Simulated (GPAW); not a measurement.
# GaP (P6_3mc) in GPAW: a series of runs, part 2 of 3

GPAW 26.7.0. The steps go on from the part before.

**4. Dielectric tensor, LDA**

This run uses another cell than the first one, of 20.24 Å³/atom, 1.042 times its volume.

The input, run.py:

```python
import numpy as np
from ase import Atoms
from ase.dft.bandgap import bandgap
from ase.io import write
from gpaw import GPAW, PW
from gpaw.response.df import DielectricFunction

atoms = Atoms(['Ga', 'Ga', 'P', 'P'],
              cell=[[3.8417188846, 0.0, 0.0],
                    [-1.9208594423, 3.3270261483, 0.0],
                    [0.0, 0.0, 6.33293273]],
              scaled_positions=[[0.3333333333, 0.6666666667, 0.00005449],
                                [0.6666666667, 0.3333333333, 0.50005449],
                                [0.3333333333, 0.6666666667, 0.37394551],
                                [0.6666666667, 0.3333333333, 0.87394551]],
              pbc=True)

calc = GPAW(mode=PW(500),
            xc='LDA',
            kpts={'size': (7, 7, 4), 'gamma': True},
            occupations={'name': 'fermi-dirac', 'width': 0.001},
            nbands=18,
            convergence={'density': 1e-06},
            maxiter=150,
            txt='gpaw.txt')
atoms.calc = calc
energy = atoms.get_potential_energy()
calc.write('gs.gpw')
write('result.traj', atoms)
print(f'Energy: {energy:.6f} eV')
print('Fermi level:', round(calc.get_fermi_level(), 4), 'eV')
print(f'Gap: {bandgap(calc)[0]:.4f} eV, direct: {bandgap(calc, direct=True)[0]:.4f} eV')

for size in [(10, 10, 5)]:
    name = 'x'.join(str(n) for n in size)
    dense = calc.fixed_density(kpts={'size': size, 'gamma': True},
                               nbands=54, convergence={'bands': 48, 'eigenstates': 1e-7},
                               update_fermi_level=True, txt=f'dense-{name}.txt')
    dense.write(f'{name}.gpw', mode='all')
    df = DielectricFunction(f'{name}.gpw', frequencies=np.array([0.0]), hilbert=False, eta=0.001,
                            ecut=80, nbands=48, intraband=False, txt=f'df-{name}.txt')
    for xc in ['RPA']:
        for direction in ['x', 'y', 'z', [0, 1, 1], [1, 0, 1], [1, 1, 0]]:
            e0, e = df.get_macroscopic_dielectric_constant(xc=xc, direction=direction)
            print(f'{name} {xc} {direction}: {e0:.4f} without, {e:.4f} with local fields')
```

Potentials or basis: the program's PAW data sets (release 1.2.1) made for this functional, pw.

Run with:

```
> OMP_NUM_THREADS=1 python run.py
```

gpaw.txt:

```text
__  _  _
 | _ |_)|_||  |
 |__||  | ||/\| - 26.7.0

Input parameters:
  mode=PW(ecut=500.0),
  convergence={'density': 1e-06},
  kpts=MonkhorstPack(size=(7, 7, 4), gamma=True),
  maxiter=150,
  nbands=18,
  occupations=Occupations(name='fermi-dirac', width=0.001),
  xc=XC(name='LDA')

Diagonalizing LCAO Hamiltonian
Converting LCAO to pw mode

            P

            Ga
        P

        Ga

Atoms  # Å, Bohr magnetons
|   | symbol |         x |        y |        z |    initial magnetic moments |
|---|--------|-----------|----------|----------|-----------------------------|
| 0 |     Ga | -0.000000 | 2.218017 | 0.000345 | ( 0.0000,  0.0000,  0.0000) |
| 1 |     Ga |  1.920859 | 1.109009 | 3.166811 | ( 0.0000,  0.0000,  0.0000) |
| 2 |      P | -0.000000 | 2.218017 | 2.368172 | ( 0.0000,  0.0000,  0.0000) |
| 3 |      P |  1.920859 | 1.109009 | 5.534638 | ( 0.0000,  0.0000,  0.0000) |

Unit cell  # Å
| periodic |         x |        y |        z |  lengths |     angles |
|----------|-----------|----------|----------|----------|------------|
|      yes |  3.841719 | 0.000000 | 0.000000 | 3.841719 |  90.000000 |
|      yes | -1.920859 | 3.327026 | 0.000000 | 3.841719 |  90.000000 |
|      yes |  0.000000 | 0.000000 | 6.332933 | 6.332933 | 120.000000 |

Number of symmetries: 6
Symmetry operations  # r_c * U_cc + t_c -> r_c
|   | kind |            matrix            |
|---|------|------------------------------|
| 0 |  σ   |  1, 1, 0,  0,-1, 0,  0, 0, 1 |
| 1 |  E   |  1, 0, 0,  0, 1, 0,  0, 0, 1 |
| 2 |  C3  |  0, 1, 0, -1,-1, 0,  0, 0, 1 |
| 3 |  σ   |  0,-1, 0, -1, 0, 0,  0, 0, 1 |
| 4 |  σ   | -1, 0, 0,  1, 1, 0,  0, 0, 1 |
| 5 |  C3  | -1,-1, 0,  1, 0, 0,  0, 0, 1 |

BZ-sampling:
  Number of BZ points: 196
  Number of IBZ points: 28

  Monkhorst-Pack size: [7, 7, 4]
  Monkhorst-Pack shift: [0.0, 0.0, 0.125]

K-points  # in reciprocal-cell coordinates
|     |                                coordinates |     weight |
|-----|--------------------------------------------|------------|
|   0 | (  0.00000000,   0.00000000,   0.00000000) | 0.00510204 |
|   1 | (  0.00000000,   0.00000000,   0.25000000) | 0.01020408 |
|   2 | (  0.00000000,   0.00000000,   0.50000000) | 0.00510204 |
|   3 | (  0.14285714,   0.00000000,  -0.25000000) | 0.03061224 |
|   4 | (  0.14285714,   0.00000000,   0.00000000) | 0.03061224 |
|   5 | (  0.14285714,   0.00000000,   0.25000000) | 0.03061224 |
|   6 | (  0.14285714,   0.00000000,   0.50000000) | 0.03061224 |
|   7 | (  0.28571429,  -0.14285714,   0.00000000) | 0.03061224 |
|   8 | (  0.28571429,  -0.14285714,   0.25000000) | 0.06122449 |
|   9 | (  0.28571429,  -0.14285714,   0.50000000) | 0.03061224 |
| ... |                                            |            |
|  27 | (  0.42857143,   0.42857143,   0.50000000) | 0.03061224 |

Plane wave coefficients: 2070
Cutoff: 500.0 eV

Spin-components: 1 (collinear spins)
Bands:           18
Projectors:      20
Spin-degeneracy: 2
Datatype:        complex128

Parallelization:
  kpt:    1
  domain: 1
  band:   1

Density:
  Valence electrons: 16.0
  Components: 1
  Grid points: [20 20 35]
  Charge: 0.0  # |e|

Potential:
  Grid points: [20 20 35]

species:
  Ga:
    name:    Gallium
    Z:       31.0
    valence: 3
    core:    28
    charge:  0.0  # [|e|]
    compensation charges:
      type: gauss
      rc: 0.37  # [Å]
      lmax: 2
    cutoffs:
      filter: 2.06  # [Å]
      core: 4.17  # [Å]
    projectors
    | kind |    occ | energy [eV] | rcut [Å] |
    |------|--------|-------------|----------|
    |   4s |  2.000 |      -9.167 |    1.164 |
    |   4p |  1.000 |      -2.734 |    1.164 |
    |    s |        |      18.045 |    1.164 |
    |    p |        |      24.478 |    1.164 |
    |    d |        |       0.000 |    1.164 |

    Using partial waves for Ga as LCAO basis

  P:
    name:    Phosphorus
    Z:       15.0
    valence: 5
    core:    10
    charge:  0.0  # [|e|]
    compensation charges:
      type: gauss
      rc: 0.30  # [Å]
      lmax: 2
    cutoffs:
      filter: 1.69  # [Å]
      core: 1.81  # [Å]
    projectors
    | kind |    occ | energy [eV] | rcut [Å] |
    |------|--------|-------------|----------|
    |   3s |  2.000 |     -14.015 |    0.953 |
    |   3p |  3.000 |      -5.596 |    0.953 |
    |    s |        |      13.197 |    0.953 |
    |    p |        |      21.615 |    0.953 |
    |    d |        |       0.000 |    0.953 |

    Using partial waves for P as LCAO basis

Reference energy: -124161.323821  # eV

eigensolver:
  PPCG
  Converge bands: occupied
  niter=2

density mixing:
  MSR1-Mixer
  Pratt-step length: 0.05
  Maximum mixing coefficient: 0.75
  Old densities: 10
  SVD Regularization: 0.005
  Good broyden scale: 1.0
  Trust region scale: 1.0
  Backstep threshold: 4.0
  History deletion threshold: 6.0
  Fourier metric: weight=20.0, sigma=0.015

occupation numbers:
  Fermi-Dirac:
    width: 0.0010  # eV

poisson solver:
  ecut: 4000.0  # eV

xc functional:
  name: None

convergence criteria:
- Maximum integral of absolute [dens]ity change: 1e-06 electrons / valence electron
- Maximum [total energy] change in last 3 cyles: 0.0005 eV / valence electron
- Maximum integral of absolute [eigenst]ate change: 4e-08 eV^2 / valence electron
maximum number of iterations: 150

SCF iterations
|iter     | |      energy | eigst |  dens |
|---------|-|-------------|-------|-------|
|iter:   1| |  -21.114746 | -0.27 |       |
|iter:   2| |  -21.045386 | -2.25 | -0.85 |
|iter:   3| |  -20.692466 | -1.87 | -0.88 |
|iter:   4| |  -20.686183 | -3.26 | -1.54 |
|iter:   5| |  -20.686112c| -4.42 | -2.12 |
|iter:   6| |  -20.686162c| -5.76 | -2.74 |
|iter:   7| |  -20.686161c| -6.72 | -3.65 |
|iter:   8| |  -20.686160c| -7.70c| -3.95 |
|iter:   9| |  -20.686160c| -8.32c| -4.58 |
|iter:  10| |  -20.686160c| -9.18c| -5.49 |
|iter:  11| |  -20.686160c| -9.83c| -5.87 |
|iter:  12| |  -20.686160c|-10.32c| -6.38c|

Converged in 12 steps
Energy contributions relative to reference atoms: (reference = -124161.323821)

Energy contributions:
  Kinetic:          48.247303
  Coulomb:         -42.638949
  Zero:              0.026745
  External:          0.000000
  Xc:              -26.321259
  Entropy:          -0.000000
  Spinorbit:         0.000000
  ----------------------------
  Free energy:     -20.686160
  Extrapolated:    -20.686160

dipole moment: (-0.000027, -0.000047, -12.742263)  # |e|*Ang

Fermi level: 5.256
Eigenvalues  # (at kpt = [0.000, 0.000, 0.000])
| band index |      eig [eV] | occ [0-2] |
|------------|---------------|-----------|
|          0 |        -7.790 |     2.000 |
|          1 |        -5.857 |     2.000 |
|          2 |        -1.985 |     2.000 |
|          3 |         3.564 |     2.000 |
|          4 |         3.564 |     2.000 |
|          5 |         4.628 |     2.000 |
[... 8 lines left out ...]
|         14 |        10.294 |     0.000 |
|         15 |        12.693 |     0.000 |
|        ... |               |           |
|         17 |        12.948 |     0.000 |

Gap: 1.247 eV
Transition (v -> c):
  (s=0, k=0, n=7, [0.00, 0.00, 0.00]) -> (s=0, k=0, n=8, [0.00, 0.00, 0.00])
No difference between direct/indirect transitions
# Writing to gs.gpw (mode='')
```

It took 2.2 min on 1 thread of Arm Neoverse V2, shared host; peak memory 0.41 GiB.

What came out:

```yaml
Free_energy: -20.6862 eV
Band_gap_on_the_k_mesh: 1.25 eV, direct
Electronic_dielectric_tensor_diagonal: 9.82, 9.82, 10.10
```

Electronic dielectric tensor:
```
 9.82  0.00  0.00
 0.00  9.82  0.00
 0.00  0.00 10.10
```

Caveat: the long-wavelength limit can be off by a per cent or two; an odd mesh through Γ misses points on the zone boundary, where band edges often lie.

**5. Dielectric tensor, LDA**

This run uses another cell than the first one, of 20.64 Å³/atom, 1.062 times its volume.

Edit run.py of step 4 so:

```diff
@@ -8,5 +8,5 @@
 atoms = Atoms(['Ga', 'Ga', 'P', 'P'],
-              cell=[[3.8417188846, 0.0, 0.0],
-                    [-1.9208594423, 3.3270261483, 0.0],
-                    [0.0, 0.0, 6.33293273]],
+              cell=[[3.867161473, 0.0, 0.0],
+                    [-1.9335807365, 3.3490600762, 0.0],
+                    [0.0, 0.0, 6.3748739041]],
               scaled_positions=[[0.3333333333, 0.6666666667, 0.00005449],
```

Potentials or basis: the program's PAW data sets (release 1.2.1) made for this functional, pw.

Run with:

```
> OMP_NUM_THREADS=1 python run.py
```

gpaw.txt:

```text
__  _  _
 | _ |_)|_||  |
 |__||  | ||/\| - 26.7.0

Input parameters:
  mode=PW(ecut=500.0),
  convergence={'density': 1e-06},
  kpts=MonkhorstPack(size=(7, 7, 4), gamma=True),
  maxiter=150,
  nbands=18,
  occupations=Occupations(name='fermi-dirac', width=0.001),
  xc=XC(name='LDA')

Diagonalizing LCAO Hamiltonian
Converting LCAO to pw mode

            P

            Ga
        P

        Ga

Atoms  # Å, Bohr magnetons
|   | symbol |         x |        y |        z |    initial magnetic moments |
|---|--------|-----------|----------|----------|-----------------------------|
| 0 |     Ga | -0.000000 | 2.232707 | 0.000347 | ( 0.0000,  0.0000,  0.0000) |
| 1 |     Ga |  1.933581 | 1.116353 | 3.187784 | ( 0.0000,  0.0000,  0.0000) |
| 2 |      P | -0.000000 | 2.232707 | 2.383855 | ( 0.0000,  0.0000,  0.0000) |
| 3 |      P |  1.933581 | 1.116353 | 5.571292 | ( 0.0000,  0.0000,  0.0000) |

Unit cell  # Å
| periodic |         x |        y |        z |  lengths |     angles |
|----------|-----------|----------|----------|----------|------------|
|      yes |  3.867161 | 0.000000 | 0.000000 | 3.867161 |  90.000000 |
|      yes | -1.933581 | 3.349060 | 0.000000 | 3.867161 |  90.000000 |
|      yes |  0.000000 | 0.000000 | 6.374874 | 6.374874 | 120.000000 |

Number of symmetries: 6
Symmetry operations  # r_c * U_cc + t_c -> r_c
|   | kind |            matrix            |
|---|------|------------------------------|
| 0 |  σ   |  1, 1, 0,  0,-1, 0,  0, 0, 1 |
| 1 |  E   |  1, 0, 0,  0, 1, 0,  0, 0, 1 |
| 2 |  C3  |  0, 1, 0, -1,-1, 0,  0, 0, 1 |
| 3 |  σ   |  0,-1, 0, -1, 0, 0,  0, 0, 1 |
| 4 |  σ   | -1, 0, 0,  1, 1, 0,  0, 0, 1 |
| 5 |  C3  | -1,-1, 0,  1, 0, 0,  0, 0, 1 |

BZ-sampling:
  Number of BZ points: 196
  Number of IBZ points: 28

  Monkhorst-Pack size: [7, 7, 4]
  Monkhorst-Pack shift: [0.0, 0.0, 0.125]

K-points  # in reciprocal-cell coordinates
|     |                                coordinates |     weight |
|-----|--------------------------------------------|------------|
|   0 | (  0.00000000,   0.00000000,   0.00000000) | 0.00510204 |
|   1 | (  0.00000000,   0.00000000,   0.25000000) | 0.01020408 |
|   2 | (  0.00000000,   0.00000000,   0.50000000) | 0.00510204 |
|   3 | (  0.14285714,   0.00000000,  -0.25000000) | 0.03061224 |
|   4 | (  0.14285714,   0.00000000,   0.00000000) | 0.03061224 |
|   5 | (  0.14285714,   0.00000000,   0.25000000) | 0.03061224 |
|   6 | (  0.14285714,   0.00000000,   0.50000000) | 0.03061224 |
|   7 | (  0.28571429,  -0.14285714,   0.00000000) | 0.03061224 |
|   8 | (  0.28571429,  -0.14285714,   0.25000000) | 0.06122449 |
|   9 | (  0.28571429,  -0.14285714,   0.50000000) | 0.03061224 |
| ... |                                            |            |
|  27 | (  0.42857143,   0.42857143,   0.50000000) | 0.03061224 |

Plane wave coefficients: 2114
Cutoff: 500.0 eV

Spin-components: 1 (collinear spins)
Bands:           18
Projectors:      20
Spin-degeneracy: 2
Datatype:        complex128

Parallelization:
  kpt:    1
  domain: 1
  band:   1

Density:
  Valence electrons: 16.0
  Components: 1
  Grid points: [20 20 35]
  Charge: 0.0  # |e|

Potential:
  Grid points: [20 20 35]

species:
  Ga:
    name:    Gallium
    Z:       31.0
    valence: 3
    core:    28
    charge:  0.0  # [|e|]
    compensation charges:
      type: gauss
      rc: 0.37  # [Å]
      lmax: 2
    cutoffs:
      filter: 2.06  # [Å]
      core: 4.17  # [Å]
    projectors
    | kind |    occ | energy [eV] | rcut [Å] |
    |------|--------|-------------|----------|
    |   4s |  2.000 |      -9.167 |    1.164 |
    |   4p |  1.000 |      -2.734 |    1.164 |
    |    s |        |      18.045 |    1.164 |
    |    p |        |      24.478 |    1.164 |
    |    d |        |       0.000 |    1.164 |

    Using partial waves for Ga as LCAO basis

  P:
    name:    Phosphorus
    Z:       15.0
    valence: 5
    core:    10
    charge:  0.0  # [|e|]
    compensation charges:
      type: gauss
      rc: 0.30  # [Å]
      lmax: 2
    cutoffs:
      filter: 1.69  # [Å]
      core: 1.81  # [Å]
    projectors
    | kind |    occ | energy [eV] | rcut [Å] |
    |------|--------|-------------|----------|
    |   3s |  2.000 |     -14.015 |    0.953 |
    |   3p |  3.000 |      -5.596 |    0.953 |
    |    s |        |      13.197 |    0.953 |
    |    p |        |      21.615 |    0.953 |
    |    d |        |       0.000 |    0.953 |

    Using partial waves for P as LCAO basis

Reference energy: -124161.323821  # eV

eigensolver:
  PPCG
  Converge bands: occupied
  niter=2

density mixing:
  MSR1-Mixer
  Pratt-step length: 0.05
  Maximum mixing coefficient: 0.75
  Old densities: 10
  SVD Regularization: 0.005
  Good broyden scale: 1.0
  Trust region scale: 1.0
  Backstep threshold: 4.0
  History deletion threshold: 6.0
  Fourier metric: weight=20.0, sigma=0.015

occupation numbers:
  Fermi-Dirac:
    width: 0.0010  # eV

poisson solver:
  ecut: 4000.0  # eV

xc functional:
  name: None

convergence criteria:
- Maximum integral of absolute [dens]ity change: 1e-06 electrons / valence electron
- Maximum [total energy] change in last 3 cyles: 0.0005 eV / valence electron
- Maximum integral of absolute [eigenst]ate change: 4e-08 eV^2 / valence electron
maximum number of iterations: 150

SCF iterations
|iter     | |      energy | eigst |  dens |
|---------|-|-------------|-------|-------|
|iter:   1| |  -21.089194 | -0.28 |       |
|iter:   2| |  -21.020695 | -2.25 | -0.85 |
|iter:   3| |  -20.676058 | -1.89 | -0.88 |
|iter:   4| |  -20.669810 | -3.28 | -1.54 |
|iter:   5| |  -20.669729c| -4.44 | -2.13 |
|iter:   6| |  -20.669778c| -5.80 | -2.74 |
|iter:   7| |  -20.669778c| -7.05 | -3.84 |
|iter:   8| |  -20.669778c| -7.81c| -4.10 |
|iter:   9| |  -20.669778c| -8.33c| -4.56 |
|iter:  10| |  -20.669778c| -9.22c| -5.46 |
|iter:  11| |  -20.669778c| -9.87c| -5.87 |
|iter:  12| |  -20.669778c|-10.36c| -6.39c|

Converged in 12 steps
Energy contributions relative to reference atoms: (reference = -124161.323821)

Energy contributions:
  Kinetic:          43.149815
  Coulomb:         -38.394414
  Zero:              0.025330
  External:          0.000000
  Xc:              -25.450510
  Entropy:          -0.000000
  Spinorbit:         0.000000
  ----------------------------
  Free energy:     -20.669778
  Extrapolated:    -20.669778

dipole moment: (-0.000027, -0.000047, -12.875439)  # |e|*Ang

Fermi level: 4.973
Eigenvalues  # (at kpt = [0.000, 0.000, 0.000])
| band index |      eig [eV] | occ [0-2] |
|------------|---------------|-----------|
|          0 |        -7.849 |     2.000 |
|          1 |        -5.970 |     2.000 |
|          2 |        -2.081 |     2.000 |
|          3 |         3.388 |     2.000 |
|          4 |         3.388 |     2.000 |
|          5 |         4.425 |     2.000 |
[... 8 lines left out ...]
|         14 |        10.061 |     0.000 |
|         15 |        12.481 |     0.000 |
|        ... |               |           |
|         17 |        12.667 |     0.000 |

Gap: 1.193 eV
Transition (v -> c):
  (s=0, k=0, n=7, [0.00, 0.00, 0.00]) -> (s=0, k=0, n=8, [0.00, 0.00, 0.00])
No difference between direct/indirect transitions
# Writing to gs.gpw (mode='')
```

It took 2.2 min on 1 thread of Arm Neoverse V2, shared host; peak memory 0.42 GiB.

What came out:

```
Free energy                             : -20.6698 eV
Band gap on the k mesh                  : 1.19 eV, direct
Electronic dielectric tensor (diagonal) : 10.02, 10.02, 10.27
```

Electronic dielectric tensor:
```
10.02  0.00  0.00
 0.00 10.02  0.00
 0.00  0.00 10.27
```

Caveat: the long-wavelength limit can be off by a per cent or two; an odd mesh through Γ misses points on the zone boundary, where band edges often lie. A hybrid or GW would open this gap; LDA tends to underestimate it.

(Continued in part 3 of 3.)
